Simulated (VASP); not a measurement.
Set up this calculation in VASP 6.6.1, as the native input.

| Quantity | Value |
| --- | --- |
| Task | dielectric tensor |
| Functional | PBEsol |
| Potentials or basis | VASP PAW PBE potentials, release 64 (In_d, Se) |
| Cutoff | 520 eV |
| k mesh | 6 × 6 × 3 |
| Occupations | gaussian, width 0.02 eV |
| Spin | no spin polarisation |
| Further INCAR settings | ALGO = Normal; EDIFF = 1e-08 |

The structure of In2Se3 lies in POSCAR:

```
In2Se3
1.0
    3.9754087609      0.0000000000      0.0000000000
    1.9860987340      3.4440312671      0.0000000000
    0.0164400351      0.0283337680      9.8640783640
In Se
2 3
Direct
    0.6668480600      0.6658312300      0.1896293000
    0.3331519400      0.3341687700      0.8103707000
    0.6665612000      0.6688156900      0.6763452800
    0.3334388000      0.3311843100      0.3236547200
    0.0000000000      0.0000000000      0.0000000000
```

The cell comes from a database or a generator and needn't be the stable form of this composition.

These files were run (other wordings do the same):

INCAR

```
PREC = Accurate ; ENCUT = 520
EDIFF = 1E-8 ; ISMEAR = 0
SIGMA = 0.02 ; LREAL = False
LASPH = True ; NELM = 60
ALGO = Normal ; ISIF = 2
LWAVE = False ; LCHARG = False
GGA = PS ; LEPSILON = True
```

KPOINTS

```
regular mesh
0
Gamma
  6 6 3
```

Potentials or basis: VASP PAW PBE potentials, release 64 (In_d, Se).

The run is started by

```console
$ cat potpaw_PBE.64/In_d/POTCAR potpaw_PBE.64/Se/POTCAR > POTCAR
$ mpirun -np 1 vasp_std > vasp.out
```

Results of the run:

* Band gap on the k mesh: 0.14 eV, indirect (least direct gap 0.50 eV)
* Electronic dielectric tensor (diagonal): 19.04, 19.05, 7.63
* Born charges (mean of the diagonal): In +3.87; Se -1.58, -4.57 e

Caveat: the gap is small at this level, which inflates the dielectric constant; spin-orbit coupling is left out, which moves the levels of the heavy elements; an odd mesh through Γ misses points on the zone boundary, where band edges often lie.

Wall time 22 min on 1 thread of Intel(R) Xeon(R) 6975P-C (Granite Rapids), with other jobs on the host, peak memory 0.71 GiB.
